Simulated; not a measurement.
**YCo2B2 (I4/mmm)**

All numbers below come from DFT PBEsol, scalar-relativistic, plane waves, PAW.

Cutoff 420 eV; k points 14×14×14 on the computed 5-atom cell (Γ-centred); Gaussian smearing, width 0.10 eV; no spin polarisation.

The structure is relaxed at this level of theory with its symmetry kept. Whether it is the stable form of this composition wasn't checked.

The structure is tetragonal, space group I4/mmm (No. 139). Conventional cell: a = 3.511 Å, b = 3.511 Å, c = 9.282 Å, α = 90.00°, β = 90.00°, γ = 90.00°. Y (site symmetry 4/mmm) has 10 B at 2.85 to 3.25 Å and 8 Co at 2.91 Å as nearest neighbours. Around Co (site symmetry -4m2) lie 4 B at 1.98 Å. B (site symmetry 4mm) has 4 Co at 1.98 Å as nearest neighbours.

| Item | Value |
| --- | --- |
| Volume per atom | 77.2 bohr³ |
| Formation energy from the elements' standard states (uncorrected) | -0.628 eV/atom |
| Kohn–Sham band gap | none (metal) |
| Density of states at the Fermi level | 1.49 states/eV per cell |
| Löwdin character within 0.5 eV of the Fermi level | Co 3d 46 %, Y 4d 27 %, B 2p 19 % |
| Bulk modulus | 147 GPa |
| Its pressure derivative | 3.4 |
| Bader charges (e) | Y (1 in the cell) 1.65, Co (2 in the cell) -0.27, B (2 in the cell) -0.56 |

A ferromagnetic start lost its moments in a first run, so spin was left out; other magnetic orders weren't tried.

Cost: 9 runs of about 8.8 core-minutes in all, on Intel Xeon 6975P-C (Granite Rapids) (shared hosts).